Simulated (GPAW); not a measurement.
Wanted: an ASE script for a GPAW 26.7.0 run.

| Property | Result |
| --- | --- |
| Task | G0W0 quasiparticle levels |
| Functional | PBE |
| Potentials or basis | GPAW PAW data sets (gpaw-data 1.2.1) |
| Cutoff | 450 eV |
| Basis | pw |
| k mesh | 4 × 4 × 2 |
| Occupations | fermi-dirac, width 0.001 eV |
| Spin | no spin polarisation |
| Response ecut | 100 eV |
| Frequency | ppa |
| Extrapolate | yes |
| Qp bands | 2 |
| Maxiter | 150 |
| Integrate gamma | WS |
| Vertex | none |
| All k | no |
| Response bands | 152 |

Crystal: SnS2 (Berndtite-2T).

```
Sn S
1.0
     3.63900    0.00000    0.00000
    -1.81950    3.15147    0.00000
     0.00000    0.00000    5.86800
Sn S
1 2
Direct
  0.00000 0.00000 0.00000
  0.66667 0.33333 0.75000
  0.33333 0.66667 0.25000
```

One way to write it, as run:

run.py

```python
import json
import numpy as np
from ase import Atoms
from ase.dft.bandgap import bandgap
from ase.io import write
from gpaw import GPAW, PW
from gpaw.response.g0w0 import G0W0

atoms = Atoms(['Sn', 'S', 'S'],
              cell=[[3.639, 0.0, 0.0],
                    [-1.8195, 3.1514664444, 0.0],
                    [0.0, 0.0, 5.868]],
              scaled_positions=[[0.0, 0.0, 0.0],
                                [0.6666666667, 0.3333333333, 0.75],
                                [0.3333333333, 0.6666666667, 0.25]],
              pbc=True)

calc = GPAW(mode=PW(450),
            xc='PBE',
            kpts={'size': (4, 4, 2), 'gamma': True},
            occupations={'name': 'fermi-dirac', 'width': 0.001},
            nbands=24,
            convergence={'density': 1e-06},
            maxiter=150,
            txt='gpaw.txt')
atoms.calc = calc
energy = atoms.get_potential_energy()
calc.write('gs.gpw')
write('result.traj', atoms)
print(f'Energy: {energy:.6f} eV')
print('Fermi level:', round(calc.get_fermi_level(), 4), 'eV')
print(f'Gap: {bandgap(calc)[0]:.4f} eV, direct: {bandgap(calc, direct=True)[0]:.4f} eV')

calc.diagonalize_full_hamiltonian(nbands=156)
calc.write('full.gpw', mode='all')

ibz = calc.get_ibz_k_points()
gap, vbm, cbm = bandgap(calc, output=None)
gap, direct, _ = bandgap(calc, direct=True, output=None)
gamma = int(np.abs(ibz).sum(1).argmin())
kpts = sorted({gamma, vbm[1], cbm[1], direct[1]})
gw = G0W0(calc='full.gpw',
          filename='gw',
          ecut=100,
          ecut_extrapolation=True,
          relbands=(-2, 2),
          kpts=kpts,
          integrate_gamma='WS',
          ppa=True)
gw.calculate()
results = {mode: {key: np.asarray(r[key]).tolist() for key in ['f', 'eps', 'vxc', 'exx', 'sigma', 'Z', 'qp', 'sigma_eskn']}
           for mode, r in gw.all_results.items()}
json.dump({'kpts': ibz[kpts].tolist(), 'results': results}, open('gw.json', 'w'))
for mode, r in results.items():
    f, qp = np.array(r['f']), np.array(r['qp'])
    print(mode, 'quasiparticle energies (eV):')
    print(qp.round(3))
    print(mode, 'gap:', round(qp[f < 0.5].min() - qp[f > 0.5].max(), 4), 'eV')
```

Potentials or basis: GPAW PAW data sets (gpaw-data 1.2.1), pw.

Command:

```bash
$ OMP_NUM_THREADS=1 python run.py
```

It gave:

```yaml
Band_gap_on_the_k_mesh_mean-field_level: 1.51 eV, indirect (least direct gap 1.98 eV)
Quasiparticle_gap: 2.50 eV
Least_direct_quasiparticle_gap: 2.98 eV
```

Caveat: the k mesh is coarse (spacing up to 0.54 Å⁻¹), so the values aren't converged; the quasiparticle gap is taken among the few k points that were corrected; the long-wavelength limit can be off by a per cent or two; spin-orbit coupling is left out, which moves the levels of the heavy elements.

Run time: 2.4 min on 1 thread of AMD EPYC 7B13 (Zen 3), on a shared host, peak memory 0.37 GiB.
